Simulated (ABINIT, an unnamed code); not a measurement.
Given: the input of a run of ABINIT 10.8.3 (patched build) on TiMo. The cell comes from a database or a generator and needn't be the stable form of this composition.

Contents of run.abi:

```
# Pseudopotentials
pp_dirpath "./"
pseudos "Mo.upf, Ti.upf"

# Structure
acell 3*1.0 Angstrom
rprim
     1.5935720000    -2.3604228448     0.0000000000
     1.5935720000     2.3604228448     0.0000000000
     0.0000000000     0.0000000000     4.2507215034
ntypat 2
znucl 42 22
natom 2
typat 1 2
xred
     0.0000000000     0.0000000000     0.0000000000
     0.5000000000     0.5000000000     0.5000000000
chkprim 0
chksymtnons 0
tolsym 1.0e-6

# Plane-wave basis
ecut 42.0

# k points
kptopt 1
ngkpt 10 10 6
nshiftk 1
shiftk 0.0 0.0 0.0

# Exchange and correlation
ixc -116133

# Bands and occupations
nband 17
occopt 3
tsmear 0.05 eV

# SCF cycle
nstep 100
tolvrs 1.0e-10

# Output
iomode 3
prtwf 0
prteig 0
prtebands 0
enunit 2
prtden 1
prtvha 1
prtvclmb 1
prtpot 1
prtelf 1
```

Potentials or basis: PseudoDojo NC SR PBEsol v0.4.1 standard.

Command:

```console
$ abinit run.abi > log 2>&1
```

Task: Set up the same calculation for the unnamed code. Potentials or basis there: all-electron LAPW, scalar-relativistic.

Result: As run (cutoffs and basis follow the program's own potentials, and thresholds, step limits or extra output files can differ):

Contents of input.yaml:

```yaml
crystal:
  lattice:
    - [1.593572, -2.3604228448, 0.0]
    - [1.593572, 2.3604228448, 0.0]
    - [0.0, 0.0, 4.2507215034]
  atoms:
    - { symbol: Mo, position: [0.0, 0.0, 0.0] }
    - { symbol: Ti, position: [0.5, 0.5, 0.5] }
kpoints:
  mp_grid: { grid: [10, 10, 6] }
scf:
  occupations: { method: fermi_dirac, width: 0.05 }
hamiltonian:
  xc: pbesol
  pseudopotentials: { kind: all_electron, lapw: { basis_error: 0.001 } }
output:
  forces: true
  stress: true
  eigenvalues: true
  populations: true
```

Potentials or basis: all-electron LAPW, scalar-relativistic.

The run is started by

```sh
$ dft run input.yaml --threads 1 --pin off --max-ram 3072MiB --backend cpu --events-out ev --progress --plain --runs-dir out
```

Both were run:

|  | ABINIT | unnamed code |
| --- | --- | --- |
| Pressure | -6.5 GPa | -6.6 GPa |

Where the unnamed code's input types no cutoff or centring, it takes its own default and a Γ-centred mesh.

Pressure is positive in compression.

Wall-clock times with 2 atoms in the input: PBEsol single point in the unnamed code, 26 s on one thread of AMD EPYC 7R43 (Zen 3). Time covers all that its run computed. The hosts were shared with other jobs. The unnamed code was a development build.
